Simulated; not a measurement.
# CuS (P6_3/mmc): convergence test of the plane-wave cutoff in Python

How high a cutoff does CuS (P6_3/mmc) need? Aim: a convergence test of the plane-wave cutoff, for CuS (P6_3/mmc), run from a script.

Computed with an electronic-structure code through its Python package. Level of theory: DFT PBE, plane waves, PAW.

## 1. The system

Symmetry: P6_3/mmc, No. 194, hexagonal system. The conventional cell has a = 3.343 Å, b = 3.343 Å, c = 6.180 Å, α = 90.00°, β = 90.00°, γ = 120.00°. Cu (site symmetry -6m2) has 6 S at 2.47 Å as nearest neighbours. S (site symmetry -3m) has 6 Cu at 2.47 Å as nearest neighbours.

The script holds or builds the structure itself.

## 2. The script

Input file ecut_cus.py:

```python
'''Cutoff test for CuS.'''

import csv

import dft


def main() -> None:
    lattice = dft.Lattice.of(
        (3.343202, 0.0, 0.0),
        (-1.671601, 2.895298, 0.0),
        (0.0, 0.0, 6.17982),
    )
    sites = [
        ('Cu', (2 / 3, 1 / 3, 0.25)),
        ('Cu', (1 / 3, 2 / 3, 0.75)),
        ('S', (0.0, 0.0, 0.5)),
        ('S', (0.0, 0.0, 0.0)),
    ]
    structure = dft.Crystal(lattice=lattice)
    for symbol, position in sites:
        structure = structure.atom(symbol, position)

    model = (
        structure.calculation()
        .kpoints(5, 5, 3)
        .scf(tolerance=1e-08)
        .functional('pbe')
        .occupations(dft.OccupationsMethod.FIXED)
        .band_table()
    )

    rows = []
    for value in [300, 400, 500, 600, 700]:
        report = model.basis(value).run(threads=1, pin='off').report
        rows.append((value, report['free_energy_ev'] / len(report['lattice']['sites']), report['n_iterations'], report['gap_by_band_count_ev'], report['n_pw']))

    with open('ecut.csv', 'w', newline='') as handle:
        writer = csv.writer(handle)
        writer.writerow(['cutoff (eV)', 'F/atom (eV)', 'iterations', 'gap by band count (eV)', 'plane waves'])
        writer.writerows([round(v, 5) if isinstance(v, float) else v for v in row] for row in rows)

    # differences from the last row
    for row in rows[:-1]:
        shift = 1000 * (row[1] - rows[-1][1])
        print(f'{row[0]}: {shift:+.2f} meV/atom' + ('  (within 1 meV)' if abs(shift) < 1 else ''))


if __name__ == '__main__':
    main()
```

## 3. What the engine is handed

The engine receives this input (first run):

```yaml
crystal:
  lattice:
    - [3.343202, 0.0, 0.0]
    - [-1.671601, 2.895298, 0.0]
    - [0.0, 0.0, 6.17982]
  atoms:
    - { symbol: Cu, position: [0.6666666666666666, 0.3333333333333333, 0.25] }
    - { symbol: Cu, position: [0.3333333333333333, 0.6666666666666666, 0.75] }
    - { symbol: S, position: [0.0, 0.0, 0.5] }
    - { symbol: S, position: [0.0, 0.0, 0.0] }
basis:
  ecutwfc: 300.0
kpoints:
  mp_grid:
    grid: [5, 5, 3]
hamiltonian:
  xc: pbe
scf:
  convergence:
    dr2_threshold: 1.0e-08
  occupations:
    method: fixed
output:
  eigenvalues: true
```

## 4. The run

On the command line:

```bash
$ python ecut_cus.py
```

Standard output:

```text
DeckWarning: basis.ecutwfc = 300 eV is below the records' recommended 420 eV, and the density's cutoff is lower with it unless basis.ecutrho_ratio is high enough to keep the records' density cutoff: compare with a run at a higher cutoff
RunWarning: iter 1: σ=0 fill of 25 bands saw a band overlap (occupied 11.8642 eV > unoccupied 10.9551 eV) — on an unconverged iterate often a transient of an unconverged empty band; one that stands at the close is told there (band_overlap_at_count); if the run fails to converge, the spectrum is likely genuinely metallic at σ=0 — use a smearing of finite width or the tetrahedron method (which not [...]
RunWarning: a fill by count may have filled part of one level: at k-index 1 the highest filled band, 11.573905 eV, and the lowest empty band, 11.573905 eV, stand 7.283e-14 eV apart, within the solve's uncertainty, 1.000e-4 eV. If they are one level, whatever splits it, however little, can move the result. A smearing (`scf.occupations.method` with a `width`) well over the split that the run's [...]
RunWarning: the bands overlap at the fill by count (25 filled at each k-point of a channel): the highest filled level, 11.828806 eV at k-index 4, stands 0.9356 eV over the lowest empty one, 10.893255 eV at k-index 7, so that a fill of the lowest levels lies lower and no gap is reported. A metal, or a carrier in a host's bands, wants a smearing of finite width or the tetrahedron method [...]
DeckWarning: basis.ecutwfc = 400 eV is below the records' recommended 420 eV, and the density's cutoff is lower with it unless basis.ecutrho_ratio is high enough to keep the records' density cutoff: compare with a run at a higher cutoff
300: +132.89 meV/atom
400: +2.52 meV/atom
500: +0.48 meV/atom  (within 1 meV)
600: +0.07 meV/atom  (within 1 meV)
```

(Warnings from the package without file and line, shortened, repeats left out.)

It took 4.2 s on 1 thread, shared host.

ecut.csv, as written:

```csv
cutoff (eV),F/atom (eV),iterations,gap by band count (eV),plane waves
300,-3763.33413,8,-0.93555,701
400,-3763.4645,9,-0.93836,1101
500,-3763.46654,8,-0.93828,1499
600,-3763.46695,8,-0.93826,1993
700,-3763.46702,8,-0.93826,2553
```

## 5. What changed from run to run

The engine's inputs for some of the other runs:

Run 2, against run 1:

```diff
@@ -12 +12 @@
-  ecutwfc: 300.0
+  ecutwfc: 400.0
```

Run 4, against run 1:

```diff
@@ -12 +12 @@
-  ecutwfc: 300.0
+  ecutwfc: 600.0
```

Run 5, against run 1:

```diff
@@ -12 +12 @@
-  ecutwfc: 300.0
+  ecutwfc: 700.0
```

## 6. What each run gave

One row for each of the 5 runs:

```tsv
run	cutoff (eV)	energy from run 5 (meV/atom)	SCF cycles	CPU time (s)
1	300	132.89	8	0.47
2	400	2.52	9	0.57
3	500	0.48	8	0.75
4	600	0.07	8	0.86
5	700	0.00	8	1.1
```

## 7. Results

| quantity | value |
| --- | --- |
| runs compared | 5 |
| last run but one, from the last | +0.07 meV/atom |
| within 5 meV/atom of the last run from | 400 |

In words: From 500 eV on it stays within 1 meV an atom of the value at 700 eV; the first row (300 eV) is off by 132.9 meV and the last but one by 0.07 meV. At this level of theory the bands overlap, so fixed occupations are wrong: energies and levels aren't those of its ground state, and a smearing is needed. Spin is left out of this run. A negative gap by band count means overlapping bands, a metal. The structure comes from a database of computed cells and needn't be a stable or known phase. Shifts are counted from the last row, which is itself no proven limit.
